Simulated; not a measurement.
Runs of the program on MgTe. Symmetry: P6_3mc, No. 186, hexagonal system. The conventional cell has a = 4.520 Å, b = 4.520 Å, c = 7.330 Å, α = 90.00°, β = 90.00°, γ = 120.00°. Te (site symmetry 3m) has 4 Mg at 2.74 to 2.82 Å as nearest neighbours. Mg (site symmetry 3m) has 4 Te at 2.74 to 2.82 Å as nearest neighbours.

```tsv
task	level	cell	smearing	gap on the mesh (eV)	pressure (GPa)	relaxed volume (Å³/atom)	largest force (eV/Å)
relaxation of cell and atoms	BLYP+D3(BJ)	relaxed	fermi-dirac 0.05 eV	(a)	0.0	32.04	-
relaxation of cell and atoms	BLYP+D4	relaxed	fermi-dirac 0.05 eV	2.66	0.0	32.98	-
single point	PBE	as given	gaussian 0.03 eV	2.56	2.4	-	0.23
single point	PBE	as given	gaussian 0.029 eV	2.56	2.4	-	0.23
```

Alike in all rows: potentials or basis built-in PAW; no spin polarisation; k mesh 7 × 7 × 4; cutoff (eV) 420.

Estimate the missing entries.

(a) 2.80.

Caveats: odd divisions of the mesh miss points on the zone boundary, where band edges often lie, so the gap on the mesh can be too wide; spin-orbit coupling is left out, which moves the levels of the heavy elements; the plane-wave basis is chosen anew once the cell has moved, so the energies of steps on either side of that aren't comparable (some runs); the PAW data sets come from PBE, with cores solved anew for the run's functional, which leaves a small shift of forces and pressure (some runs).

A k mesh can miss the band edges, and the runs leave out spin-orbit coupling on Te.

Wall time of the runs with 4 atoms in the input: PBE single point (2 runs), 4.5 to 6.2 s each; BLYP+D3(BJ) cell relaxation, 26 s; BLYP+D4 cell relaxation, 28 s. They ran on one thread of Intel Xeon at 2.3 GHz. Launch command: `dft run input.yaml --threads 1 --pin off --max-ram 3584MiB --backend cpu --events-out ev --progress --plain --runs-dir out`. This isn't a like-for-like benchmark. The hosts were shared, and the program was a development build.
